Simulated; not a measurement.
How W3N4 stores the work of compression

Theory: DFT PBE, scalar-relativistic, plane waves, PAW. Run with 420 eV cutoff, 8×8×8 k-mesh, Gaussian smearing of 0.10 eV, no spin polarisation.

The relaxed crystal:

```yaml
crystal:
  lattice:
    - [4.21614, 0.00000, 0.00000]
    - [0.00000, 4.21614, 0.00000]
    - [0.00000, 0.00000, 4.21614]
  atoms:
    - { symbol: W, position: [0.50000, 0.50000, 0.00000] }
    - { symbol: W, position: [0.00000, 0.50000, 0.50000] }
    - { symbol: W, position: [0.50000, 0.00000, 0.50000] }
    - { symbol: N, position: [0.50000, 0.50000, 0.50000] }
    - { symbol: N, position: [0.50000, 0.00000, 0.00000] }
    - { symbol: N, position: [0.00000, 0.50000, 0.00000] }
    - { symbol: N, position: [0.00000, 0.00000, 0.50000] }
```

Cell and atoms were relaxed at each target pressure within the start's symmetry (Pm-3m), at zero temperature; other phases can be more stable under pressure. H = E + PV with P the target; E is the free energy at the smearing used, whose derivative the pressure is, per atom and counted from zero pressure.

Spin–orbit coupling is left out, which can shift energies with elements as heavy as these.

```tsv
P (GPa)	V (Å³/atom)	E − E0 (meV)	H − H0 (meV)
0	10.706	0.0	0.0
3	10.614	0.8	199.6
8	10.474	5.7	528.7
15	10.291	18.6	982.1
30	9.947	66.5	1929.0
```

Question: Thermodynamics gives dH/dP = V along a relaxed path. Integrate V over P by the trapezoid rule and compare with the computed enthalpies.

Answer: With 1 eV/Å³ = 160.22 GPa, each step adds the mean volume times ΔP / 160.22:
```
P (GPa)  ∫V dP (meV) H − H0 (meV) difference (meV)
      3        199.6         199.6               0.0
      8        528.7         528.7               0.0
     15        982.3         982.1               0.2
     30       1929.7        1929.0               0.7
```

V(P) curves upward, so the trapezoid rule runs high; integrating a smooth curve through the same points puts that excess at about 0.7 meV at 30 GPa, against the 0.7 meV found.

Question: At 30 GPa, how much of the enthalpy change is stored energy and how much is the PV term?

Answer: E rises by 67 meV/atom and PV is 30 × 9.947 / 160.22 = 1862 meV/atom, so PV makes 97 % of ΔH. So between rival structures at high pressure a small difference in volume can outweigh the difference in energy: 1 % of this volume is worth 18.6 meV/atom at this pressure.

Question: What bulk modulus do the lowest pressures give?

Answer: From the pressures that the runs reached, -3.00 GPa (10.802 Å³) and 3.05 GPa (10.614 Å³), B = −ΔP/Δln V = 6.05 / 0.0175 = 346 GPa, a mean over that range.

Time and hardware: 6 of the runs behind this (inputs of 7 atoms) took 14 to 39 s of wall time each (median 19 s), on 2 threads of Intel Xeon Platinum 8259CL (Skylake/Cascade Lake). Among them: PBE cell relaxation, 14 s. Launch command: `dft run input.yaml --threads 2 --pin off --max-ram 5120MiB --backend cpu --events-out ev --progress --plain --runs-dir out`. The hosts were shared with other jobs. The program was a development build.
